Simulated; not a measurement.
Method: DFT PBE, scalar-relativistic, plane waves, PAW.

Structure of TiSb:

```
Ti Sb
1.0
     4.05481    0.00000    0.00000
    -2.02741    3.51157    0.00000
     0.00000    0.00000    6.23562
Ti Sb
2 2
Direct
  0.00000 0.00000 0.00000
  0.00000 0.00000 0.50000
  0.33333 0.66667 0.25000
  0.66667 0.33333 0.75000
```

Settings: cutoff 420 eV, Γ-centred mesh 12×12×8 on the computed 4-atom cell, Gaussian smearing of 0.10 eV; no spin polarisation.

Levels along Γ–M–K–Γ–A–L–H–A | L–M | H–K, in eV from the Fermi level, sorted by energy at each point. Points in fractions of the primitive reciprocal vectors: Γ (0.000 0.000 0.000), M (0.500 0.000 0.000), K (0.333 0.333 0.000), A (0.000 0.000 0.500), L (0.500 0.000 0.500), H (0.333 0.333 0.500).
| point | k (1/Å, with 2π) | band 24 | band 25 | band 26 | band 27 | band 28 | band 29 | band 30 |
| --- | --- | --- | --- | --- | --- | --- | --- | --- |
| Γ | 0.000 | -1.09 | -0.26 | -0.26 | -0.02 | -0.02 | 1.01 | 1.01 |
| - | 0.128 | -1.15 | -0.47 | -0.41 | -0.23 | 0.01 | 0.93 | 1.11 |
| - | 0.256 | -1.50 | -0.81 | -0.73 | -0.68 | 0.11 | 0.82 | 1.09 |
| - | 0.383 | -2.19 | -1.16 | -1.05 | -0.94 | 0.25 | 0.79 | 1.00 |
| - | 0.511 | -2.39 | -1.60 | -1.30 | -1.04 | 0.43 | 0.78 | 0.93 |
| - | 0.639 | -2.37 | -2.00 | -1.44 | -1.15 | 0.60 | 0.76 | 0.85 |
| - | 0.767 | -2.38 | -2.38 | -1.49 | -1.25 | 0.70 | 0.72 | 0.73 |
| M | 0.895 | -2.75 | -2.39 | -1.50 | -1.29 | 0.63 | 0.72 | 0.75 |
| - | 0.968 | -2.75 | -2.36 | -1.85 | -1.00 | 0.63 | 0.72 | 0.75 |
| - | 1.042 | -2.74 | -2.31 | -2.27 | -0.69 | 0.62 | 0.73 | 0.77 |
| - | 1.116 | -2.75 | -2.74 | -2.17 | -0.45 | 0.61 | 0.73 | 0.80 |
| - | 1.190 | -2.73 | -2.69 | -2.07 | -0.28 | 0.60 | 0.71 | 0.84 |
| - | 1.264 | -2.71 | -2.63 | -2.00 | -0.16 | 0.59 | 0.68 | 0.89 |
| - | 1.337 | -2.68 | -2.60 | -1.96 | -0.08 | 0.59 | 0.64 | 0.95 |
| K | 1.411 | -2.62 | -2.62 | -1.95 | -0.05 | 0.60 | 0.60 | 1.02 |
| - | 1.559 | -2.90 | -2.46 | -1.97 | -0.16 | 0.61 | 0.69 | 0.95 |
| - | 1.706 | -3.07 | -2.20 | -1.96 | -0.39 | 0.69 | 0.85 | 0.86 |
| - | 1.854 | -2.72 | -1.83 | -1.81 | -0.61 | 0.60 | 0.76 | 0.93 |
| - | 2.002 | -2.53 | -1.49 | -1.37 | -0.75 | 0.35 | 0.79 | 0.98 |
| - | 2.149 | -1.67 | -1.02 | -0.83 | -0.74 | 0.15 | 0.81 | 1.06 |
| - | 2.297 | -1.17 | -0.52 | -0.47 | -0.29 | 0.02 | 0.91 | 1.14 |
| Γ | 2.444 | -1.09 | -0.26 | -0.26 | -0.02 | -0.02 | 1.01 | 1.01 |
| - | 2.516 | -1.10 | -0.25 | -0.25 | -0.12 | -0.12 | 0.97 | 0.97 |
| - | 2.588 | -1.12 | -0.36 | -0.36 | -0.21 | -0.21 | 0.89 | 0.89 |
| - | 2.660 | -1.20 | -0.64 | -0.64 | -0.15 | -0.15 | 0.79 | 0.79 |
| - | 2.732 | -1.38 | -0.94 | -0.94 | -0.07 | -0.07 | 0.67 | 0.67 |
| - | 2.804 | -1.70 | -1.22 | -1.22 | 0.03 | 0.03 | 0.54 | 0.54 |
| - | 2.876 | -1.94 | -1.48 | -1.48 | 0.14 | 0.14 | 0.41 | 0.41 |
| A | 2.948 | -1.72 | -1.72 | -1.72 | 0.27 | 0.27 | 0.27 | 0.27 |
| - | 3.076 | -1.76 | -1.73 | -1.73 | 0.23 | 0.23 | 0.27 | 0.27 |
| - | 3.204 | -1.80 | -1.76 | -1.76 | 0.11 | 0.11 | 0.29 | 0.29 |
| - | 3.331 | -1.81 | -1.81 | -1.81 | -0.04 | -0.04 | 0.35 | 0.35 |
| - | 3.459 | -1.88 | -1.83 | -1.83 | -0.16 | -0.16 | 0.46 | 0.46 |
| - | 3.587 | -1.94 | -1.88 | -1.88 | -0.19 | -0.19 | 0.60 | 0.60 |
| - | 3.715 | -1.99 | -1.94 | -1.94 | -0.15 | -0.15 | 0.74 | 0.74 |
| L | 3.843 | -2.01 | -1.97 | -1.97 | -0.12 | -0.12 | 0.80 | 0.80 |
| - | 3.916 | -2.13 | -1.92 | -1.92 | -0.09 | -0.09 | 0.80 | 0.80 |
| - | 3.990 | -2.35 | -1.90 | -1.90 | -0.03 | -0.03 | 0.83 | 0.83 |
| - | 4.064 | -2.63 | -1.89 | -1.89 | 0.04 | 0.04 | 0.85 | 0.85 |
| - | 4.138 | -2.94 | -1.90 | -1.90 | 0.11 | 0.11 | 0.78 | 0.78 |
| - | 4.212 | -3.25 | -1.91 | -1.91 | 0.17 | 0.17 | 0.69 | 0.69 |
| - | 4.285 | -3.50 | -1.92 | -1.92 | 0.23 | 0.23 | 0.61 | 0.61 |
| H | 4.359 | -3.61 | -1.93 | -1.93 | 0.25 | 0.25 | 0.57 | 0.57 |
| - | 4.507 | -3.31 | -1.91 | -1.91 | 0.17 | 0.17 | 0.71 | 0.71 |
| - | 4.654 | -2.80 | -1.86 | -1.86 | 0.06 | 0.06 | 0.74 | 0.74 |
| - | 4.802 | -2.34 | -1.81 | -1.81 | 0.00 | 0.00 | 0.46 | 0.46 |
| - | 4.949 | -2.01 | -1.78 | -1.78 | 0.02 | 0.02 | 0.30 | 0.30 |
| - | 5.097 | -1.84 | -1.76 | -1.76 | 0.11 | 0.11 | 0.27 | 0.27 |
| - | 5.245 | -1.76 | -1.74 | -1.74 | 0.22 | 0.22 | 0.27 | 0.27 |
| A | 5.392 | -1.72 | -1.72 | -1.72 | 0.27 | 0.27 | 0.27 | 0.27 |
| L | 5.392 | -2.01 | -1.97 | -1.97 | -0.12 | -0.12 | 0.80 | 0.80 |
| - | 5.464 | -2.08 | -1.91 | -1.89 | -0.36 | 0.12 | 0.76 | 0.83 |
| - | 5.536 | -2.18 | -1.89 | -1.81 | -0.60 | 0.32 | 0.73 | 0.85 |
| - | 5.608 | -2.26 | -1.96 | -1.72 | -0.83 | 0.48 | 0.70 | 0.82 |
| - | 5.680 | -2.31 | -2.12 | -1.63 | -1.02 | 0.60 | 0.67 | 0.78 |
| - | 5.752 | -2.36 | -2.36 | -1.56 | -1.17 | 0.65 | 0.69 | 0.74 |
| - | 5.824 | -2.64 | -2.38 | -1.52 | -1.26 | 0.64 | 0.72 | 0.73 |
| M | 5.896 | -2.75 | -2.39 | -1.50 | -1.29 | 0.63 | 0.72 | 0.75 |
| H | 5.896 | -3.61 | -1.93 | -1.93 | 0.25 | 0.25 | 0.57 | 0.57 |
| - | 5.968 | -3.32 | -1.95 | -1.95 | 0.27 | 0.27 | 0.43 | 0.71 |
| - | 6.040 | -3.01 | -2.04 | -2.04 | 0.30 | 0.32 | 0.32 | 0.84 |
| - | 6.112 | -2.71 | -2.16 | -2.16 | 0.18 | 0.39 | 0.39 | 0.94 |
| - | 6.184 | -2.42 | -2.31 | -2.31 | 0.08 | 0.47 | 0.47 | 1.00 |
| - | 6.256 | -2.46 | -2.46 | -2.18 | 0.01 | 0.54 | 0.54 | 1.03 |
| - | 6.328 | -2.58 | -2.58 | -2.01 | -0.04 | 0.59 | 0.59 | 1.03 |
| K | 6.400 | -2.62 | -2.62 | -1.95 | -0.05 | 0.60 | 0.60 | 1.02 |

Spin-orbit coupling is left out, which matters for the bands of heavy elements.

Cost: 1 run of about 0.73 core-minutes, on Intel Xeon 6975P-C (Granite Rapids) (shared hosts).